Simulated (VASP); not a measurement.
# TiS3 (P2_1/m) in VASP: notebook, part 2 of 2

VASP 6.6.1. The steps go on from the part before.

### Step 4. Single point, LDA+U

File INCAR:

```
  ALGO = Fast
  EDIFF = 1E-6
  ENCUT = 520
  GGA = CA
  ISIF = 2
  ISMEAR = -1
  LASPH = T
  LCHARG = F
  LDAU = T
  LDAUJ = 0 0
  LDAUL = 2 -1
  LDAUPRINT = 1
  LDAUTYPE = 2
  LDAUU = 3 0
  LMAXMIX = 4
  LREAL = F
  LWAVE = F
  NELM = 60
  PREC = Accurate
  SIGMA = 0.05
```

File KPOINTS:

```
k-points
0
Gamma
  5 6 3
```

File POSCAR:

```
TiS3
1.0
    4.9476000000      0.0000000000      0.0000000000
    0.0000000000      3.3787000000      0.0000000000
   -1.1595383790      0.0000000000      8.6707107643
Ti S
2 6
Direct
    0.7128000000      0.7500000000      0.8490000000
    0.2872000000      0.2500000000      0.1510000000
    0.1117000000      0.7500000000      0.3270000000
    0.8883000000      0.2500000000      0.6730000000
    0.2399000000      0.7500000000      0.9486000000
    0.7601000000      0.2500000000      0.0514000000
    0.5386000000      0.7500000000      0.3236000000
    0.4614000000      0.2500000000      0.6764000000
```

Potentials or basis: VASP PAW LDA potentials, release 64 (Ti_sv, S).

Command:

```bash
$ cat potpaw_LDA.64/Ti_sv/POTCAR potpaw_LDA.64/S/POTCAR > POTCAR
$ mpirun -np 1 vasp_std > vasp.out
```

OUTCAR:

```text
EDIFF = 1E-6
   ENCUT = 520
   GGA = CA
   ISIF = 2
   ISMEAR = -1
   LASPH = T
   LREAL = F
   NELM = 60
   PREC = Accurate

 ion  position               nearest neighbor table
   1  0.713  0.750  0.849-   6 2.44   6 2.44   8 2.49   8 2.49   4 2.52   4 2.52   5 2.60   5 2.64

   2  0.287  0.250  0.151-   5 2.44   5 2.44   7 2.49   7 2.49   3 2.52   3 2.52   6 2.60   6 2.64

   3  0.112  0.750  0.327-   7 2.12   2 2.52   2 2.52
   4  0.888  0.250  0.673-   8 2.12   1 2.52   1 2.52
   5  0.240  0.750  0.949-   2 2.44   2 2.44   1 2.60   1 2.64
   6  0.760  0.250  0.051-   1 2.44   1 2.44   2 2.60   2 2.64
   7  0.539  0.750  0.324-   3 2.12   2 2.49   2 2.49
   8  0.461  0.250  0.676-   4 2.12   1 2.49   1 2.49

  LATTYP: Found a simple monoclinic cell.
 ALAT       =     4.9476000000
 B/A-ratio  =     0.6828967580
 C/A-ratio  =     1.7681097906
 COS(beta)  =    -0.1325504840

  Lattice vectors:

 A1 = (   4.9476000000,   0.0000000000,   0.0000000000)
 A2 = (   0.0000000000,   3.3787000000,   0.0000000000)
[... 265 lines left out ...]
 cond. band min:       6.3846455644   @ k =   0.0000   0.0000   0.3333
 fundamental gap:      0.4627554062
 Fermi energy:         6.1623652110

 k-point     1 :       0.0000    0.0000    0.0000
  band No.  band energies     occupation
      1     -51.3447      2.00000
      2     -51.3432      2.00000
      3     -28.0535      2.00000
      4     -28.0378      2.00000
      5     -27.9753      2.00000
      6     -27.9713      2.00000
[... 925 lines left out ...]
     35       8.3789      0.00000
     36       9.4453      0.00000

 [... further k-points ...]

------------------------ aborting loop because EDIFF is reached ----------------------------------------

  FORCE on cell =-STRESS in cart. coord.  units (eV):
  Direction    XX          YY          ZZ          XY          YZ          ZX
  --------------------------------------------------------------------------------------
  -------------------------------------------------------------------------------------
  Total       -6.2712113     -1.0095722     -1.2497441      0.0000000      0.0000000      0.4577135
  in kB      -69.3207258    -11.1596114    -13.8144239      0.0000000      0.0000000      5.0594747
  external PRESSURE =     -31.4315870 kB  Pullay stress =       0.0000000 kB

 VOLUME and BASIS-vectors are now :
 -----------------------------------------------------------------------------
  energy-cutoff  :      520.00
  volume of cell :      144.94
      direct lattice vectors                 reciprocal lattice vectors
     4.947600000  0.000000000  0.000000000     0.202118199  0.000000000  0.027029365
     0.000000000  3.378700000  0.000000000     0.000000000  0.295971823  0.000000000
    -1.159538379  0.000000000  8.670710764     0.000000000  0.000000000  0.115330799

 POSITION                                       TOTAL-FORCE (eV/Angst)
 -----------------------------------------------------------------------------------
      2.54220      2.53402      7.36143         0.198517      0.000000     -0.567119
      1.24586      0.84467      1.30928        -0.198517      0.000000      0.567119
      0.17348      2.53402      2.83532         1.117850      0.000000     -0.265717
      3.61458      0.84467      5.83539        -1.117850     -0.000000      0.265717
      0.08699      2.53402      8.22504        -0.118319      0.000000     -0.035828
      3.70107      0.84467      0.44567         0.118319      0.000000      0.035828
      2.28955      2.53402      2.80584        -0.972784      0.000000     -0.121783
      1.49851      0.84467      5.86487         0.972784     -0.000000      0.121783
 -----------------------------------------------------------------------------------
    total drift:                               -0.000000      0.000000      0.000000

  FREE ENERGIE OF THE ION-ELECTRON SYSTEM (eV)
  ---------------------------------------------------
  free  energy   TOTEN  =       -49.2622625006 eV

  energy  without entropy=      -49.2618747183  energy(sigma->0) =      -49.26206861
```

stdout:

```text
POSCAR found type information on POSCAR TiS
 POSCAR found :  2 types and       8 ions
 scaLAPACK will be used
 LDA part: xc-table for (Slater(with rela. corr.)+CA(PZ))
 , standard interpolation
 POSCAR, INCAR and KPOINTS ok, starting setup
 FFT: planning ... GRIDC
 FFT: planning ... GRID_SOFT
 FFT: planning ... GRID
 WAVECAR not read
 entering main loop
WARNING in EDDRMM: call to ZHEGV failed, returncode =   8  4     18
WARNING in EDDRMM: call to ZHEGV failed, returncode =   8  4     27
WARNING in EDDRMM: call to ZHEGV failed, returncode =   6  3     23
WARNING in EDDRMM: call to ZHEGV failed, returncode =   6  3     21
```

It took 3.7 min on 1 thread of Intel Xeon 6975P-C (Granite Rapids), shared host; peak memory 0.28 GiB.

What came out:

* Free energy: -49.2623 eV
* Pressure: -3.1 GPa
* Largest force: 1.149 eV/Å
* Band gap on the k mesh: 0.46 eV, indirect (least direct gap 0.48 eV)

Forces in eV/Å, atoms in the order of the input:
```
Ti   0.199  0.000 -0.567
Ti  -0.199  0.000  0.567
S    1.118  0.000 -0.266
S   -1.118  0.000  0.266
S   -0.118  0.000 -0.036
S    0.118  0.000  0.036
S   -0.973  0.000 -0.122
S    0.973  0.000  0.122
```

Stress tensor (GPa, compression positive):
```
-6.93  0.00  0.51
 0.00 -1.12  0.00
 0.51  0.00 -1.38
```

Eigenvalues of the final occupation matrices:
```csv
site,spin,trace,eigenvalues
site 1 d,1,0.90,0.08 0.16 0.20 0.22 0.24
site 1 d,2,0.90,0.08 0.16 0.20 0.22 0.24
site 2 d,1,0.90,0.08 0.16 0.20 0.22 0.24
site 2 d,2,0.90,0.08 0.16 0.20 0.22 0.24
```

Caveat: an odd mesh through Γ misses points on the zone boundary, where band edges often lie; forces of over 1 eV/Å show positions far from the minimum, so gaps and moduli don't describe the material at rest.

### Step 5. Single point, LDA+U

Edit INCAR of step 4 so:

```diff
@@ -13,3 +13,3 @@
   LDAUTYPE = 2
-  LDAUU = 3 0
+  LDAUU = 4 0
   LMAXMIX = 4
```

KPOINTS is that of step 4.

POSCAR is that of step 4.

Command:

```bash
$ cat potpaw_LDA.64/Ti_sv/POTCAR potpaw_LDA.64/S/POTCAR > POTCAR
$ mpirun -np 1 vasp_std > vasp.out
```

Run time: 3.4 min. Hardware: 1 thread of Intel Xeon 6975P-C (Granite Rapids), shared host; peak memory 0.29 GiB.

The run converged. Its results:

```
Free energy            : -47.8273 eV
Pressure               : -2.4 GPa
Largest force          : 1.090 eV/Å
Band gap on the k mesh : 0.56 eV, indirect (least direct gap 0.57 eV)
```

Forces on the atoms (eV/Å):
```
Ti   0.199  0.000 -0.552
Ti  -0.199  0.000  0.552
S    1.068  0.000 -0.216
S   -1.068  0.000  0.216
S   -0.126  0.000 -0.076
S    0.126  0.000  0.076
S   -0.922  0.000 -0.068
S    0.922  0.000  0.068
```

Stress tensor (GPa, compression positive):
```
-6.23  0.00  0.51
 0.00 -0.18  0.00
 0.51  0.00 -0.67
```

Levels at points of the mesh, in eV from the valence-band top:
```tsv
k point	band 28	band 29	band 30	band 31	band 32	band 33
(0.00, 0.00, 0.00)	-0.38	-0.12	0.00	0.64	1.03	2.33
(0.00, 0.50, 0.00)	-2.28	-1.15	-1.15	2.15	2.15	2.47
```

Eigenvalues of the final occupation matrices:
```tsv
site	spin	trace	eigenvalues
site 1 d	1	0.88	0.07 0.16 0.20 0.22 0.24
site 1 d	2	0.88	0.07 0.16 0.20 0.22 0.24
site 2 d	1	0.88	0.07 0.16 0.20 0.22 0.24
site 2 d	2	0.88	0.07 0.16 0.20 0.22 0.24
```

Caveat: an odd mesh through Γ misses points on the zone boundary, where band edges often lie; forces of over 1 eV/Å show positions far from the minimum, so gaps and moduli don't describe the material at rest.

### Step 6. Overview

```csv
level,U,gap on the mesh (eV),pressure (GPa),largest force (eV/Å)
LDA,-,0.20,-5.7,1.32
LDA+U,Ti d U = 2 eV,0.37,-3.9,1.21
LDA+U,Ti d U = 3 eV,0.46,-3.1,1.15
LDA+U,Ti d U = 4 eV,0.56,-2.4,1.09
```

Alike in all rows: task single point; potentials or basis VASP PAW LDA potentials, release 64 (Ti_sv, S); no spin polarisation; cell as given; k mesh 5 × 6 × 3; cutoff (eV) 520; smearing fermi-dirac 0.05 eV.

On the cell as given the gap runs from 0.20 eV (LDA) to 0.56 eV (LDA+U). The pressure there spans -5.7 GPa (LDA) to -2.4 GPa (LDA+U); a positive pressure means that this level wants a larger cell, a negative one a smaller.

Caveats: an odd mesh through Γ misses points on the zone boundary, where band edges often lie; forces of over 1 eV/Å show positions far from the minimum, so gaps and moduli don't describe the material at rest.

Absolute energies hang on the potentials; compare differences alone.
